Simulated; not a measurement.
# W3N4: properties at the relaxed cell

The task here is to estimate one member of a computed series from the others.

Computed with an electronic-structure code (DFT PBEsol, scalar-relativistic, plane waves, PAW, unless a step's input says otherwise).

2 further runs of the same task are left out: 2 set aside as unsound or not needed.

### Starting point

Symmetry: Pm-3m, No. 221, cubic system. The conventional cell has a = 4.180 Å, b = 4.180 Å, c = 4.180 Å, α = 90.00°, β = 90.00°, γ = 90.00°. W (site symmetry 4/mmm) is surrounded by 6 N at 2.09 Å. N (site symmetry m-3m) has 6 W at 2.09 Å in its first shell of neighbours. N (site symmetry 4/mmm) has 4 W at 2.09 Å in its first shell of neighbours.

As a file:

```cif
data_structure
_symmetry_space_group_name_H-M 'Pm-3m'
_symmetry_Int_Tables_number 221
_cell_length_a 4.1799
_cell_length_b 4.1799
_cell_length_c 4.1799
_cell_angle_alpha 90.000
_cell_angle_beta 90.000
_cell_angle_gamma 90.000
_cell_volume 73.03
loop_
_atom_site_label
_atom_site_type_symbol
_atom_site_symmetry_multiplicity
_atom_site_Wyckoff_symbol
_atom_site_fract_x
_atom_site_fract_y
_atom_site_fract_z
_atom_site_occupancy
W1 W 3 c 0.50000 0.50000 0.00000 1
N1 N 1 b 0.50000 0.50000 0.50000 1
N2 N 3 d 0.50000 0.00000 0.00000 1
```

This cell was relaxed beforehand with the same method: volume 10.43 Å³/atom, gap on the mesh none (metal).

Set-up of the first run:

File input.yaml:

```yaml
crystal:
  lattice:
    - [4.122, 0.0, 0.0]
    - [0.0, 4.122, 0.0]
    - [0.0, 0.0, 4.122]
  atoms:
    - { symbol: W, position: [0.5, 0.5, 0.0] }
    - { symbol: W, position: [0.0, 0.5, 0.5] }
    - { symbol: W, position: [0.5, 0.0, 0.5] }
    - { symbol: "N", position: [0.5, 0.5, 0.5] }
    - { symbol: "N", position: [0.5, 0.0, 0.0] }
    - { symbol: "N", position: [0.0, 0.5, 0.0] }
    - { symbol: "N", position: [0.0, 0.0, 0.5] }
basis:
  ecutwfc: 420
kpoints:
  mp_grid: { grid: [4, 4, 4] }
hamiltonian:
  xc: pbesol
scf:
  occupations: { method: gaussian, width: 0.1 }
  lower_state_search: "off"
output:
  forces: true
  stress: true
  eigenvalues: true
  populations: true
magnetization:
  spin_polarized: true
```

The run is started by

```
dft run input.yaml --threads 2 --pin off --max-ram 5120MiB --backend cpu --events-out ev --progress --plain --runs-dir out
```

Steps of the session up to this table: Bands, states and charges; Static run: bands, density of states and charges; Back to the database's cell; The cell scaled to 0.97 of its volume; Volume × 1.03; Point at V/V0 = 0.94; Point at V/V0 = 1.06; Point at V/V0 = 0.91; Volume × 1.10; Point at V/V0 = 0.88.

One table of the session follows, with a row left open; its other results are not shown here.

It belongs to the step «Equation of state». 

```
volume (Å³/atom)  energy above the lowest point (meV/atom)  pressure (GPa)
           9.181                                     220.3           63.27
           9.494                                     116.7           43.37
           9.807                                      48.9           26.49
          10.120                                      11.5           12.16
          10.433                                       0.0            0.00
          10.746                                      10.4          -10.33
          11.058                                         ?               ?
          11.476                                     102.1          -28.71
```

Q: Estimate the row for volume (Å³/atom) = 11.058 from the others.

Worked estimate for «energy above the lowest point (meV/atom)». A straight line through the neighbours (10.746, 10.4) and (11.476, 102.1) gives 10.4 + (102.1 − 10.4) × (11.058 − 10.746) / (11.476 − 10.746) = 49.6; a parabola fitted to 3 rows on both sides gives 38.0.

As computed: energy above the lowest point (meV/atom): 39.4; pressure (GPa): -19.08. In «energy above the lowest point (meV/atom)» the line misses by +10.2 and the parabola by -1.4.

Caveats from the session: Warnings in the runs' records: stability check not made, no starting moments.

Wall-clock times with 7 atoms in the input, where recorded: PBEsol single point (10 runs), 1.1 to 33 s each; PBEsol cell relaxation, 14 s. They ran on 2 threads of AMD EPYC 9R45 (Zen 5) or Arm Neoverse V1. Each time covers all that its run computed. The hosts were shared, and the program was a development build.
